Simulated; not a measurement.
**Forms of Bi₂Se₃: one energy to predict**

The calculation used DFT PBE, scalar-relativistic, plane waves, PAW. All cells share a 420 eV cutoff and Γ-centred k meshes spaced at most about 0.3 Å⁻¹ (about 0.25 or finer for metals, 2π included). No spin polarisation.

These are static total energies at zero pressure. Rows are sorted by volume; energies count from the lowest form computed. Coordination counts Se atoms around Bi (those within 1.25 times the shortest such distance or 1.15 times the sum of covalent radii; a plus sign parts nearer from farther groups; the shortest distance is added where it is long for a bond; a slash parts the counts of unlike sites). The table shows 5 of 6 forms computed.

| row | form | source | atoms | coordination | V (Å³/atom) | gap on mesh (eV) | ΔE (meV/atom) |
| --- | --- | --- | --- | --- | --- | --- | --- |
| 1 | P-4m2 | invented | 5 | Bi 7 | 28.4 | 0.47 | 120 |
| 2 | P6/mmm | invented | 10 | Bi 4/6 from 3.3 Å | 30.4 | 0 | ? |
| 3 | tetradymite type, R-3m | COD | 5 | Bi 6 | 31.8 | 0.69 | 0 |
| 4 | P3m1 | invented | 5 | Bi 3+3/6 | 32.0 | 0.79 | 71 |
| 5 | P-3m1 | invented | 5 | Bi 6 | 32.4 | 0.78 | 1 |

The cell of row 2:

```cif
data_structure
_symmetry_space_group_name_H-M 'P6/mmm'
_symmetry_Int_Tables_number 191
_cell_length_a 10.5949
_cell_length_b 10.5949
_cell_length_c 3.1279
_cell_angle_alpha 90.000
_cell_angle_beta 90.000
_cell_angle_gamma 120.000
_cell_volume 304.07
loop_
_atom_site_label
_atom_site_type_symbol
_atom_site_symmetry_multiplicity
_atom_site_Wyckoff_symbol
_atom_site_fract_x
_atom_site_fract_y
_atom_site_fract_z
_atom_site_occupancy
Bi1 Bi 3 f 0.50000 0.00000 0.00000 1
Bi2 Bi 1 a 0.00000 0.00000 0.00000 1
Se1 Se 6 l 0.36079 0.18039 0.00000 1
```

Question: Estimate the missing energy, and say where the row ranks.

Answer: 0.39 eV/atom, which puts it above row 1, the highest in the table. Counting Se atoms around Bi, row 2 has Bi 4/6 from 3.3 Å and the lowest form (row 3) has Bi 6.

The lowest form is a structure that the Crystallography Open Database (COD) lists.

Weakly bound directions are ill-defined at this level, which has no dispersion term (R-3m, P-3m1, P3m1), and this can change margins and order among such cells. These runs have no spin–orbit coupling, which can matter for Bi. Kohn–Sham gaps at this level usually fall short of measured ones. The missing spin–orbit coupling can work the other way here. Cells relaxed within their symmetry can be saddle points. Some candidate types were left out of the draw beforehand, so a known form may be missing.

The cell of row 2 explains its 0.39 eV/atom better than the coordination count does. All its atoms lie in one plane that repeats directly above itself, so Bi faces Bi and Se faces Se at 3.1279 Å. That is close to a bond length for Bi but well inside a non-bonded contact for Se, whose filled p shells repel. Such like-atom contacts take the place of out-of-plane Bi–Se bonds, and p overlap along the stacks probably closes the gap.

The P-3m1 form, only 1 meV/atom above tetradymite, is probably the same five-plane layer stacked differently. This suggests that bonding within the layer sets the energy scale, while the preferred stacking remains unresolved. The gap of 0.69 eV for tetradymite is larger than the measured one, most likely because spin–orbit coupling, which inverts the Bi and Se p states at the zone centre, is absent. The gaps therefore can't show whether any of these forms is a topological insulator.
